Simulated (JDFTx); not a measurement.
# MnSe (Fm-3m) in JDFTx: notebook

The runs below take MnSe through equation of state, with PBEsol.

Program: JDFTx 1.7.0 (patched build). These are calculated values, not measurements. Logs are shortened: lines on timing, memory, paths and dates and some standing lists are left out, and cuts for length are marked. The log counts tension as positive stress, the text compression.

**1. Starting point**

The structure is cubic, space group Fm-3m (No. 225). The conventional cell has a = 5.469 Å, b = 5.469 Å, c = 5.469 Å, α = 90.00°, β = 90.00°, γ = 90.00°. Se (site symmetry m-3m) has 6 Mn at 2.73 Å as nearest neighbours. Mn (site symmetry m-3m) is surrounded by 6 Se at 2.73 Å.

The cell is a database's computed one.

**2. Equation of state, PBEsol, collinear spin, ferromagnetic start, 19.22 Å³/atom (volume scaled by 0.94)**

MnSe.in

```
lattice \
    0.0000000000     5.0615825125     5.0615825125 \
    5.0615825125     0.0000000000     5.0615825125 \
    5.0615825125     5.0615825125     0.0000000000
coords-type Lattice
ion Se     0.5000000000     0.5000000000     0.5000000000 1
ion Mn     0.0000000000     0.0000000000     0.0000000000 1

ion-species pseudo/Se.upf
ion-species pseudo/Mn.upf
elec-cutoff 48 384
elec-ex-corr gga-PBEsol
kpoint-folding 6 6 6
elec-smearing Fermi 0.0018374661
elec-n-bands 25
spintype z-spin
initial-magnetic-moments Mn 4
elec-initial-magnetization 4 no
electronic-SCF nIterations 100 energyDiffThreshold 1e-09
electronic-minimize nIterations 30 energyDiffThreshold 1e-7
forces-output-coords Cartesian

dump-name run.$VAR
dump End Ecomponents EigStats BandEigs Kpoints Forces Stress
```

Potentials or basis: PseudoDojo-SR-PBEsol-0.4.1-standard with smoothed tails.

The run is started by

```sh
$ jdftx -c 2 -i MnSe.in -o MnSe.out
```

What it wrote:

```text
*************** JDFTx 1.7.0 (patched build) ***************

[... 9 lines left out ...]
---------- Initializing the Grid ----------
R =
[            0      5.06158      5.06158  ]
[      5.06158            0      5.06158  ]
[      5.06158      5.06158            0  ]
unit cell volume = 259.352
G =
[  -0.620674   0.620674   0.620674  ]
[   0.620674  -0.620674   0.620674  ]
[   0.620674   0.620674  -0.620674  ]
Minimum fftbox size, Smin = [  64  64  64  ]
Chosen fftbox size, S = [  64  64  64  ]

---------- Initializing tighter grid for wavefunction operations ----------
R =
[            0      5.06158      5.06158  ]
[      5.06158            0      5.06158  ]
[      5.06158      5.06158            0  ]
unit cell volume = 259.352
G =
[  -0.620674   0.620674   0.620674  ]
[   0.620674  -0.620674   0.620674  ]
[   0.620674   0.620674  -0.620674  ]
Minimum fftbox size, Smin = [  48  48  48  ]
Chosen fftbox size, S = [  48  48  48  ]

---------- Exchange Correlation functional ----------
Initalized PBEsol GGA exchange.
Initalized PBEsol GGA correlation.

---------- Setting up pseudopotentials ----------
Width of ionic core gaussian charges (only for fluid interactions / plotting) set to 0

Reading pseudopotential file 'pseudo/Se.upf':
  'Se' pseudopotential, 'PBESOL' functional
  Generated using ONCVPSP code by D. R. Hamann
  16 valence electrons, 3 orbitals, 6 projectors, 1001 radial grid points, with lMax = 2
    3D    l: 2   occupation: 10.0   eigenvalue: -1.952113
    4S    l: 0   occupation:  2.0   eigenvalue: -0.635470
    4P    l: 1   occupation:  4.0   eigenvalue: -0.239251
  Core radius for overlap checks: 1.83 bohrs.

Reading pseudopotential file 'pseudo/Mn.upf':
  'Mn' pseudopotential, 'PBESOL' functional
  Generated using ONCVPSP code by D. R. Hamann
  15 valence electrons, 4 orbitals, 6 projectors, 1001 radial grid points, with lMax = 2
    3S    l: 0   occupation:  2.0   eigenvalue: -3.147368
    3P    l: 1   occupation:  6.0   eigenvalue: -2.002196
    3D    l: 2   occupation:  5.0   eigenvalue: -0.249683
    4S    l: 0   occupation:  2.0   eigenvalue: -0.188339
  Core radius for overlap checks: 1.55 bohrs.

Initialized 2 species with 2 total atoms.

Folded 1 k-points by 6x6x6 to 216 k-points.

---------- Setting up k-points, bands, fillings ----------
Reduced to 16 k-points under symmetry.
Computing the number of bands and number of electrons
Calculating initial fillings.
nElectrons:  31.000000   nBands: 25   nStates: 32

----- Setting up reduced wavefunction bases (one per k-point) -----
average nbasis = 4117.588 , ideal nbasis = 4119.503

---------- Setting up ewald sum ----------
Optimum gaussian width for ewald sums = 2.298883 bohr.
Real space sum over 1331 unit cells with max indices [  5  5  5  ]
Reciprocal space sum over 2197 terms with max indices [  6  6  6  ]

---------- Allocating electronic variables ----------
Initializing wave functions:  linear combination of atomic orbitals
Note: number of bands (25) exceeds available atomic orbitals (19)
Se pseudo-atom occupations:   s ( 2 )  p ( 4 )  d ( 10 )
Mn (M=4) pseudo-atom majority spin occupations:   s ( 1 0.5 )  p ( 3 )  d ( 5 )
Mn (M=4) pseudo-atom minority spin occupations:   s ( 1 0 )  p ( 3 )  d ( 1.5 )
	FillingsUpdate:  mu: +1.174554834  nElectrons: 31.000000  magneticMoment: [ Abs: 0.10600  Tot: +0.10516 ]
LCAOMinimize: Iter:   0  F: -206.9938738928907753  |grad|_K:  2.077e-02  alpha:  1.000e+00
	FillingsUpdate:  mu: +1.126726408  nElectrons: 31.000000  magneticMoment: [ Abs: 0.36207  Tot: +0.36205 ]
LCAOMinimize: Iter:   1  F: -208.0014021510396276  |grad|_K:  1.886e-02  alpha:  1.135e-01  linmin: -6.154e-02  cgtest:  9.268e-01
LCAOMinimize: Encountered beta<0, resetting CG.
[... 44 lines of inner loops ...]
LCAOMinimize: Iter:  17  F: -215.2266589626544260  |grad|_K:  5.103e-07  alpha:  1.086e+00  linmin: -1.969e-04  cgtest:  4.002e-02
	FillingsUpdate:  mu: +0.466292942  nElectrons: 31.000000  magneticMoment: [ Abs: 4.54178  Tot: +4.54178 ]
LCAOMinimize: Iter:  18  F: -215.2266589634486706  |grad|_K:  1.512e-07  alpha:  3.055e-01  linmin:  1.939e-04  cgtest: -2.051e-03
LCAOMinimize: Converged (|Delta F|<1.000000e-06 for 2 iters).

-------- Electronic minimization -----------
Will mix electronic density at each iteration.
	FillingsUpdate:  mu: +0.466292942  nElectrons: 31.000000  magneticMoment: [ Abs: 4.54178  Tot: +4.54178 ]
	FillingsUpdate:  mu: +0.458478910  nElectrons: 31.000000  magneticMoment: [ Abs: 4.54178  Tot: +4.54178 ]
SCF: Cycle:  0   F: -215.266715412934275   dF: -4.006e-02   |Residual|: 8.310e-02   |deigs|: 1.834e-01
	FillingsUpdate:  mu: +0.448156742  nElectrons: 31.000000  magneticMoment: [ Abs: 4.48222  Tot: +4.47850 ]
SCF: Cycle:  1   F: -215.270268926250679   dF: -3.554e-03   |Residual|: 2.757e-02   |deigs|: 1.584e-02
	FillingsUpdate:  mu: +0.448747757  nElectrons: 31.000000  magneticMoment: [ Abs: 4.47158  Tot: +4.47083 ]
SCF: Cycle:  2   F: -215.270993377475548   dF: -7.245e-04   |Residual|: 1.134e-02   |deigs|: 4.967e-03
	FillingsUpdate:  mu: +0.447891129  nElectrons: 31.000000  magneticMoment: [ Abs: 4.51208  Tot: +4.51189 ]
SCF: Cycle:  3   F: -215.271034574821755   dF: -4.120e-05   |Residual|: 4.908e-03   |deigs|: 1.574e-03
	FillingsUpdate:  mu: +0.448301645  nElectrons: 31.000000  magneticMoment: [ Abs: 4.52661  Tot: +4.52611 ]
SCF: Cycle:  4   F: -215.271038441681412   dF: -3.867e-06   |Residual|: 1.769e-03   |deigs|: 4.390e-04
	FillingsUpdate:  mu: +0.448292667  nElectrons: 31.000000  magneticMoment: [ Abs: 4.52827  Tot: +4.52774 ]
SCF: Cycle:  5   F: -215.271038773449590   dF: -3.318e-07   |Residual|: 6.158e-04   |deigs|: 7.984e-05
	FillingsUpdate:  mu: +0.448302876  nElectrons: 31.000000  magneticMoment: [ Abs: 4.52660  Tot: +4.52612 ]
SCF: Cycle:  6   F: -215.271038841199896   dF: -6.775e-08   |Residual|: 1.724e-04   |deigs|: 4.745e-05
	FillingsUpdate:  mu: +0.448322703  nElectrons: 31.000000  magneticMoment: [ Abs: 4.52627  Tot: +4.52579 ]
SCF: Cycle:  7   F: -215.271038873919764   dF: -3.272e-08   |Residual|: 7.861e-05   |deigs|: 3.444e-04
	FillingsUpdate:  mu: +0.448332147  nElectrons: 31.000000  magneticMoment: [ Abs: 4.52640  Tot: +4.52591 ]
SCF: Cycle:  8   F: -215.271038880752116   dF: -6.832e-09   |Residual|: 3.288e-05   |deigs|: 2.088e-04
	FillingsUpdate:  mu: +0.448333806  nElectrons: 31.000000  magneticMoment: [ Abs: 4.52633  Tot: +4.52585 ]
SCF: Cycle:  9   F: -215.271038883272240   dF: -2.520e-09   |Residual|: 8.392e-06   |deigs|: 5.396e-05
	FillingsUpdate:  mu: +0.448333605  nElectrons: 31.000000  magneticMoment: [ Abs: 4.52632  Tot: +4.52584 ]
SCF: Cycle: 10   F: -215.271038884008817   dF: -7.366e-10   |Residual|: 6.650e-06   |deigs|: 9.273e-05
	FillingsUpdate:  mu: +0.448334014  nElectrons: 31.000000  magneticMoment: [ Abs: 4.52632  Tot: +4.52584 ]
SCF: Cycle: 11   F: -215.271038884314777   dF: -3.060e-10   |Residual|: 2.885e-06   |deigs|: 4.292e-05
SCF: Converged (|Delta E|<1.000000e-09 for 2 iters).

Setting wave functions to eigenvectors of Hamiltonian

# Stress tensor in Cartesian coordinates [Eh/a0^3]:
[   0.00012637            0            0  ]
[            0   0.00012637            0  ]
[            0            0   0.00012637  ]

# Ionic positions in lattice coordinates:
ion Se   0.500000000000000   0.500000000000000   0.500000000000000 1
ion Mn   0.000000000000000   0.000000000000000   0.000000000000000 1

# Forces in Cartesian coordinates:
force Se  -0.000000000000000  -0.000000000000000   0.000000000000000 1
force Mn   0.000000000000000  -0.000000000000000   0.000000000000000 1

# Energy components:
   Eewald =     -134.7597532805974083
       EH =       63.2766084546190086
     Eloc =     -183.1050093662466622
      Enl =      -60.1477111013308416
      Exc =      -42.1862154493295165
 Exc_core =       14.6451827807903623
       KE =      127.0061654165868674
-------------------------------------
     Etot =     -215.2707325455081389
       TS =        0.0003063388066280
-------------------------------------
        F =     -215.2710388843147769

IonicMinimize: Iter:   0  F: -215.271038884314777  |grad|_K:  3.616e-41
IonicMinimize: Converged (|grad|_K<1.000000e-04).

#--- Lowdin population analysis ---
# oxidation-state Se -0.756
# magnetic-moments Se +0.144
# oxidation-state Mn +0.917
# magnetic-moments Mn +4.353

Dumping 'run.eigStats' ...
	eMin: -2.549370 at state 0 ( [ +0.000000 +0.000000 +0.000000 ] spin 1 )
	HOMO: +0.441136 at state 20 ( [ +0.000000 +0.166667 +0.166667 ] spin -1 )
	mu  : +0.448334
	LUMO: +0.448446 at state 2 ( [ +0.000000 +0.000000 +0.333333 ] spin 1 )
	eMax: +1.068675 at state 27 ( [ +0.000000 +0.333333 -0.333333 ] spin -1 )
	HOMO-LUMO gap: +0.007310
	Optical gap  : +0.017915 at state 20 ( [ +0.000000 +0.166667 +0.166667 ] spin -1 )
Done!
[note: the HOMO, LUMO and gaps printed at the end count levels as full or empty at half filling, so they show a gap where a level is partly filled]
```

Wall time 2.1 min (2 threads of Arm Neoverse V2, shared host); peak memory 0.23 GiB.

What came out:

* Free energy: -5857.8234 eV
* Pressure: -3.7 GPa
* Band gap on the k mesh: none (metal or under the smearing width)
* Net moment: 4.53 μB per cell
* Absolute moment: 4.53 μB per cell
* Site moments: Se +0.14; Mn +4.35 μB
* Loewdin charges: Se -0.76; Mn +0.92 e

Caveat: a cell with one magnetic atom can't hold antiferromagnetic order, which such compounds often take; semilocal functionals often make such compounds metallic where correlation or magnetic order opens a gap, which also shifts bond lengths.

**3. Equation of state, PBEsol, collinear spin, ferromagnetic start, 19.62 Å³/atom (volume scaled by 0.96)**

MnSe.in: that of step 2 with these lines changed.

```diff
@@ -1,5 +1,5 @@
 lattice \
-    0.0000000000     5.0615825125     5.0615825125 \
-    5.0615825125     0.0000000000     5.0615825125 \
-    5.0615825125     5.0615825125     0.0000000000
+    0.0000000000     5.0972286342     5.0972286342 \
+    5.0972286342     0.0000000000     5.0972286342 \
+    5.0972286342     5.0972286342     0.0000000000
 coords-type Lattice
@@ -23,2 +23,2 @@
 dump-name run.$VAR
-dump End Ecomponents EigStats BandEigs Kpoints Forces Stress
+dump End Ecomponents EigStats BandEigs Kpoints Forces Stress ElecDensity Dtot
```

Potentials or basis: PseudoDojo-SR-PBEsol-0.4.1-standard with smoothed tails.

The run is started by

```sh
$ jdftx -c 2 -i MnSe.in -o MnSe.out
```

Run time: 2.1 min. Hardware: 2 threads of Arm Neoverse V2, shared host; peak memory 0.24 GiB.

The run converged. Its results:

```yaml
Free_energy: -5857.8022 eV
Pressure: -4.6 GPa
Band_gap_on_the_k_mesh: none (metal or under the smearing width)
Net_moment: 4.58 μB per cell
Absolute_moment: 4.58 μB per cell
Site_moments: Se +0.15; Mn +4.40 μB
Loewdin_charges: Se -0.78; Mn +0.94 e
```

Caveat: a cell with one magnetic atom can't hold antiferromagnetic order, which such compounds often take; semilocal functionals often make such compounds metallic where correlation or magnetic order opens a gap, which also shifts bond lengths.

**4. Equation of state, PBEsol, collinear spin, ferromagnetic start, 20.03 Å³/atom (volume scaled by 0.98)**

MnSe.in: that of step 3 with these lines changed.

```diff
@@ -1,5 +1,5 @@
 lattice \
-    0.0000000000     5.0972286342     5.0972286342 \
-    5.0972286342     0.0000000000     5.0972286342 \
-    5.0972286342     5.0972286342     0.0000000000
+    0.0000000000     5.1323830461     5.1323830461 \
+    5.1323830461     0.0000000000     5.1323830461 \
+    5.1323830461     5.1323830461     0.0000000000
 coords-type Lattice
```

The run is started by

```sh
$ jdftx -c 2 -i MnSe.in -o MnSe.out
```

It took 2.1 min on 2 threads of Arm Neoverse V2, shared host; peak memory 0.29 GiB.

Results (log left out):

| Quantity | Value |
| --- | --- |
| Free energy | -5857.7765 eV |
| Pressure | -5.5 GPa |
| Band gap on the k mesh | none (metal or under the smearing width) |
| Net moment | 4.63 μB per cell |
| Absolute moment | 4.63 μB per cell |
| Site moments | Se +0.16; Mn +4.44 μB |
| Loewdin charges | Se -0.79; Mn +0.95 e |

Caveat: a cell with one magnetic atom can't hold antiferromagnetic order, which such compounds often take; semilocal functionals often make such compounds metallic where correlation or magnetic order opens a gap, which also shifts bond lengths.

**5. Equation of state, PBEsol, collinear spin, ferromagnetic start, 20.44 Å³/atom**

MnSe.in: that of step 4 with these lines changed.

```diff
@@ -1,5 +1,5 @@
 lattice \
-    0.0000000000     5.1323830461     5.1323830461 \
-    5.1323830461     0.0000000000     5.1323830461 \
-    5.1323830461     5.1323830461     0.0000000000
+    0.0000000000     5.1670623618     5.1670623618 \
+    5.1670623618     0.0000000000     5.1670623618 \
+    5.1670623618     5.1670623618     0.0000000000
 coords-type Lattice
```

The run is started by

```sh
$ jdftx -c 2 -i MnSe.in -o MnSe.out
```

Wall time 2 min (2 threads of Arm Neoverse V2, shared host); peak memory 0.28 GiB.

It converged, with:

* Free energy: -5857.7466 eV
* Pressure: -6.3 GPa
* Band gap on the k mesh: none (metal or under the smearing width)
* Net moment: 4.67 μB per cell
* Absolute moment: 4.67 μB per cell
* Site moments: Se +0.16; Mn +4.48 μB
* Loewdin charges: Se -0.81; Mn +0.96 e

Caveat: a cell with one magnetic atom can't hold antiferromagnetic order, which such compounds often take; semilocal functionals often make such compounds metallic where correlation or magnetic order opens a gap, which also shifts bond lengths.

**6. Equation of state, PBEsol, collinear spin, ferromagnetic start, 20.85 Å³/atom (volume scaled by 1.02)**

MnSe.in: that of step 5 with these lines changed.

```diff
@@ -1,5 +1,5 @@
 lattice \
-    0.0000000000     5.1670623618     5.1670623618 \
-    5.1670623618     0.0000000000     5.1670623618 \
-    5.1670623618     5.1670623618     0.0000000000
+    0.0000000000     5.2012823151     5.2012823151 \
+    5.2012823151     0.0000000000     5.2012823151 \
+    5.2012823151     5.2012823151     0.0000000000
 coords-type Lattice
```

Potentials or basis: PseudoDojo-SR-PBEsol-0.4.1-standard with smoothed tails.

The run is started by

```sh
$ jdftx -c 2 -i MnSe.in -o MnSe.out
```

It took 2 min on 2 threads of Arm Neoverse V2, shared host; peak memory 0.29 GiB.

It converged, with:

| Quantity | Value |
| --- | --- |
| Free energy | -5857.7131 eV |
| Pressure | -6.9 GPa |
| Band gap on the k mesh | none (metal or under the smearing width) |
| Net moment | 4.73 μB per cell |
| Absolute moment | 4.73 μB per cell |
| Site moments | Se +0.17; Mn +4.52 μB |
| Loewdin charges | Se -0.83; Mn +0.98 e |

Caveat: a cell with one magnetic atom can't hold antiferromagnetic order, which such compounds often take; semilocal functionals often make such compounds metallic where correlation or magnetic order opens a gap, which also shifts bond lengths.

**7. Equation of state, PBEsol, collinear spin, ferromagnetic start, 21.26 Å³/atom (volume scaled by 1.04)**

MnSe.in: that of step 6 with these lines changed.

```diff
@@ -1,5 +1,5 @@
 lattice \
-    0.0000000000     5.2012823151     5.2012823151 \
-    5.2012823151     0.0000000000     5.2012823151 \
-    5.2012823151     5.2012823151     0.0000000000
+    0.0000000000     5.2350578221     5.2350578221 \
+    5.2350578221     0.0000000000     5.2350578221 \
+    5.2350578221     5.2350578221     0.0000000000
 coords-type Lattice
```

The run is started by

```sh
$ jdftx -c 2 -i MnSe.in -o MnSe.out
```

It took 2 min on 2 threads of Arm Neoverse V2, shared host; peak memory 0.29 GiB.

The run converged. Its results:

```yaml
Free_energy: -5857.6772 eV
Pressure: -7.2 GPa
Band_gap_on_the_k_mesh: none (metal or under the smearing width)
Net_moment: 4.79 μB per cell
Absolute_moment: 4.79 μB per cell
Site_moments: Se +0.18; Mn +4.57 μB
Loewdin_charges: Se -0.85; Mn +1.00 e
```

Caveat: a cell with one magnetic atom can't hold antiferromagnetic order, which such compounds often take; semilocal functionals often make such compounds metallic where correlation or magnetic order opens a gap, which also shifts bond lengths.

**8. Equation of state, PBEsol, collinear spin, ferromagnetic start, 21.67 Å³/atom (volume scaled by 1.06)**

MnSe.in: that of step 7 with these lines changed.

```diff
@@ -1,5 +1,5 @@
 lattice \
-    0.0000000000     5.2350578221     5.2350578221 \
-    5.2350578221     0.0000000000     5.2350578221 \
-    5.2350578221     5.2350578221     0.0000000000
+    0.0000000000     5.2684030385     5.2684030385 \
+    5.2684030385     0.0000000000     5.2684030385 \
+    5.2684030385     5.2684030385     0.0000000000
 coords-type Lattice
```

The run is started by

```sh
$ jdftx -c 2 -i MnSe.in -o MnSe.out
```

It took 2 min on 2 threads of Arm Neoverse V2, shared host; peak memory 0.3 GiB.

Results (log left out):

- Free energy: -5857.6394 eV
- Pressure: -7.6 GPa
- Band gap on the k mesh: none (metal or under the smearing width)
- Net moment: 4.86 μB per cell
- Absolute moment: 4.86 μB per cell
- Site moments: Se +0.20; Mn +4.62 μB
- Loewdin charges: Se -0.87; Mn +1.01 e

Caveat: a cell with one magnetic atom can't hold antiferromagnetic order, which such compounds often take; semilocal functionals often make such compounds metallic where correlation or magnetic order opens a gap, which also shifts bond lengths.

**9. Equation of state, PBEsol, collinear spin, ferromagnetic start**

Potentials or basis: PseudoDojo-SR-PBEsol-0.4.1-standard with smoothed tails.

No new run: the results of the series are fitted here.

Results:

- Equilibrium volume: 18.24 Å³/atom (rough: see the caveat)
- Bulk modulus: 82 GPa (rough)

Energy against volume, from the lowest point:
```csv
volume (Å³/atom),energy (meV/atom)
19.216,0.00
19.625,10.59
20.034,23.43
20.443,38.40
20.851,55.13
21.260,73.09
21.669,91.97
```

Caveat: the minimum lies near or beyond the end of the volumes run.

**10. The reference run**

An earlier run on the cell as given: functional PBEsol; potentials or basis PseudoDojo-SR-PBEsol-0.4.1-standard with smoothed tails; cutoff 1306 eV; density cutoff 10449 eV; k mesh 8 × 8 × 8; occupations fermi-dirac, width 0.05 eV; collinear spin, ferromagnetic start; starting moments [0.0, 4.0] μB.

* Pressure: -5.9 GPa
* Band gap on the k mesh: none (metal or under the smearing width)
* Net moment: 4.72 μB per cell
* Absolute moment: 4.72 μB per cell
* Site moments: Se +0.18; Mn +4.51 μB
* Loewdin charges: Se -0.82; Mn +0.97 e
